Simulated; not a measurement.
Crystal: LiSi.

```
Si Li
1.0
     0.00000    3.11061    3.11061
     3.11061    0.00000    3.11061
     3.11061    3.11061    0.00000
Si Li
2 2
Direct
  0.50000 0.50000 0.50000
  0.75000 0.75000 0.75000
  0.25000 0.25000 0.25000
  0.00000 0.00000 0.00000
```

The cell comes from a database or a generator and needn't be the stable form of this composition.

```yaml
Program: an electronic-structure code
Task: relaxation of cell and atoms
Functional: PBE
Potentials_or_basis: built-in PAW
Cutoff: "420 eV (not typed: the program's choice for these potentials)"
k_mesh: 5 × 5 × 5
Occupations: fermi-dirac, width 0.05 eV
Spin: no spin polarisation
```

At the start: volume 15.05 Å³/atom.

Question: How do energy, volume and symmetry change on relaxing?

Answer: It ends after 4 steps and the volume is 14.42 Å³/atom (-4.2 %); space group Fd-3m (No. 227, to 0.05 Å).

Step by step:
| step | energy change (eV) | largest force (eV/Å) | volume (Å³) |
| --- | --- | --- | --- |
| 1 | 0.0000 | 0.0000 | 60.20 |
| 2 | -0.0143 | 0.0000 | 58.12 |
| 3 | -0.0147 | 0.0000 | 57.69 |
| 4 | -0.0145 | 0.0000 | 57.69 |

Final structure:
```
CELL_PARAMETERS angstrom
0.00000 3.06677 3.06677
3.06677 0.00000 3.06677
3.06677 3.06677 0.00000
ATOMIC_POSITIONS crystal
Si 0.50000 0.50000 0.50000
Si 0.75000 0.75000 0.75000
Li 0.25000 0.25000 0.25000
Li 0.00000 0.00000 0.00000
```

Caveat: the plane-wave basis is chosen anew once the cell has moved, so the energies of steps on either side of that aren't comparable.

Run time: the PBE cell relaxation behind this (4 atoms in its input) needed 2 s on 2 threads of Intel Xeon at 2.7 GHz, with a peak memory of 0.32 GiB. Command: `dft run input.yaml --threads 2 --pin off --max-ram 5632MiB --backend cpu --events-out ev --progress --plain --runs-dir out`. The host was shared, so the time is rough. The program was a development build.
